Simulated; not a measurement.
MgBr$_{2}$: what symmetry allows forces and stress to be

```
Mg Br
1.0
     3.64030    0.00000    0.00000
    -1.82015    3.15260    0.00000
     0.00000    0.00000    6.54458
Mg Br
1 2
Direct
  0.00000 0.00000 0.00000
  0.33333 0.66667 0.25587
  0.66667 0.33333 0.74413
```

All numbers below come from DFT PBE, scalar-relativistic, plane waves, PAW.

Cutoff 420 eV; k points 9×9×4 on the computed 3-atom cell (Γ-centred); Gaussian smearing, width 0.02 eV; no spin polarisation.

This distorted cell has space group P-3m1, with 12 operations.

Without a calculation: in which directions can each atom feel a force?

A force must be left unchanged by every operation that keeps its atom in place, so it lies in the space that those operations leave fixed. Atoms that the group maps onto each other feel forces of one size.
| atom | site symmetry | operations at the site | equivalent to atom | allowed force (Cartesian) |
| --- | --- | --- | --- | --- |
| Mg1 | -3m. | 12 | 1 | none |
| Br2 | 3m. | 6 | 2 | along (0.00, 0.00, 1.00) |
| Br3 | 3m. | 6 | 2 | along (0.00, 0.00, 1.00) |

That leaves 1 independent force component of 9. A relaxation in this cell that keeps the symmetry moves the atoms in these directions alone.

And the stress tensor?

It must be invariant under the point group, which leaves 2 independent components: yz, xz, xy vanish; xx = yy.

Do the computed values obey this?

Yes. Forces (eV/Å):
```
Mg1  0.000  0.000  0.000
Br2  0.000  0.000 -0.651
Br3  0.000  0.000  0.651
```

Stress (GPa, compression positive, xx yy zz yz xz xy): 4.50 4.50 -2.36 0.00 0.00 0.00. The program imposes the same operations on density, forces and stress, so this confirms the analysis and is no independent test of the calculation.

 The cell holds layers, and where no dispersion correction was added their binding is poorly described.

The PBE single point behind this (3 atoms in its input) took 2.8 s of wall time on one thread (processor not recorded). The command was `dft run input.yaml --threads 1 --pin off --max-ram 1331MiB --backend cpu --events-out ev --progress --plain --runs-dir out`. The program was a development build.
